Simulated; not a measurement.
Below is the output of a Python script on the program, Python API that makes a test of the smearing width of WS2, space group P-6m2. Write a script that gives it. Settings (first run): LDA, PAW, cutoff 40 eV, 9×9×2 k-points, Methfessel-Paxton smearing of 0.5 eV. The script varies width (eV): 0.5, 0.3, 0.2, 0.1.

```cif
data_structure
_symmetry_space_group_name_H-M 'P 1'
_symmetry_Int_Tables_number 1
_cell_length_a 3.1835
_cell_length_b 3.1835
_cell_length_c 16.9506
_cell_angle_alpha 90.000
_cell_angle_beta 90.000
_cell_angle_gamma 120.000
_cell_volume 148.77
loop_
_atom_site_label
_atom_site_type_symbol
_atom_site_fract_x
_atom_site_fract_y
_atom_site_fract_z
_atom_site_occupancy
W1 W 0.33333 0.66667 0.00000 1
S1 S 0.66667 0.33333 0.90800 1
S2 S 0.66667 0.33333 0.09200 1
```

```console
$ python smear_ws2.py
DeckWarning: basis.ecutwfc = 40 eV is below the records' recommended 420 eV, and the density's cutoff is lower with it unless basis.ecutrho_ratio is high enough to keep the records' density cutoff: compare with a run at a higher cutoff
 width (eV)  F/atom (eV)  iterations  P (GPa)  k-points
        0.5  -3818.27923           8  3.01802        24
        0.3  -3818.27851           9  3.03388        24
        0.2  -3818.27802           8  2.88861        24
        0.1  -3818.27766           9  2.65440        24
0.5: -1.57 meV/atom  (within 5 meV)
0.3: -0.85 meV/atom  (within 5 meV)
0.2: -0.36 meV/atom  (within 5 meV)
```
(Warnings from the package without file and line.)

One script that gives this output:

Script `smear_ws2.py`:
```python
"""Smearing width test for WS2."""

import dft as az
import pandas as pd


def main() -> None:
    system = (
        az.Lattice.from_parameters(3.183516, 3.183516, 16.950578, alpha=90, beta=90, gamma=120)
        .space_group(187)
        .atom("W", (0.0, 0.0, 0.0))
        .atom("S", (1 / 3, 2 / 3, 0.907999))
    )

    calc = (
        system.calculation()
        .functional(az.Functional.LDA)
        .kpoints(length=26)
        .basis(40)
        .scf(max_iterations=95)
        .stress()
    )

    rows = []
    for value in [0.5, 0.3, 0.2, 0.1]:
        rep = calc.occupations("methfessel_paxton", width=value).run().report
        rows.append((value, rep["free_energy_ev"] / len(rep["lattice"]["sites"]), rep["n_iterations"], sum(rep["stress_gpa"][i][i] for i in range(3)) / 3, rep["n_kpoints"]))

    table = pd.DataFrame(rows, columns=["width (eV)", "F/atom (eV)", "iterations", "P (GPa)", "k-points"])
    print(table.round(5).to_string(index=False))

    # the last row is the reference
    for row in rows[:-1]:
        shift = 1000 * (row[1] - rows[-1][1])
        print(f"{row[0]}: {shift:+.2f} meV/atom" + ("  (within 5 meV)" if abs(shift) < 5 else ""))


if __name__ == "__main__":
    main()
```

The input holds a mistake (the plane-wave cutoff is far below what the potentials need), so what it prints is no property of WS2. No spin polarisation was allowed. The cell holds layers, chains or clusters in vacuum, no bulk phase; its stress is averaged over the vacuum too and scales with the cell's height. Under the recommended cutoff a pressure can be off by several GPa, even in sign. The narrowest width needs the finest mesh, so the last row is no converged reference. Pressure is positive in compression. Points of the mesh across the vacuum add cost only. Spin-orbit coupling, which matters for elements this heavy, is left out. This cell is a computed structure, which may not be the phase found in nature. It ran for 4.6 s on 1 thread of Arm Neoverse V1, on a shared host, peak memory 0.37 GiB.
